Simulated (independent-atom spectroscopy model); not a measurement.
KInTe₂: ion backscattering

Material: KInTe₂, density 5.027 g/cm³ (from a cell in the Crystallography Open Database). Simulated ion backscattering from a thin film (Rutherford cross sections with L'Ecuyer screening, mean atomic weights, no energy loss or resonances); ideal resolution, and atoms about as light as the ion give no peak.

Conditions: 0.1 MeV ¹H ions, scattering angle 165°.

```csv
energy (keV),assignment,relative intensity,kinematic factor,cross section (b/sr)
90.4,K,7.2,0.9036,47.1
96.6,In,44.8,0.9661,293
96.9,Te,100.0,0.9694,328
```

Q: How do the shares of the listed intensity compare with the atomic fractions?

A: Te: 65.8 % of the intensity, 50.0 % of the atoms; In: 29.5 % of the intensity, 25.0 % of the atoms; K: 4.7 % of the intensity, 25.0 % of the atoms. The Rutherford cross section grows roughly as Z².
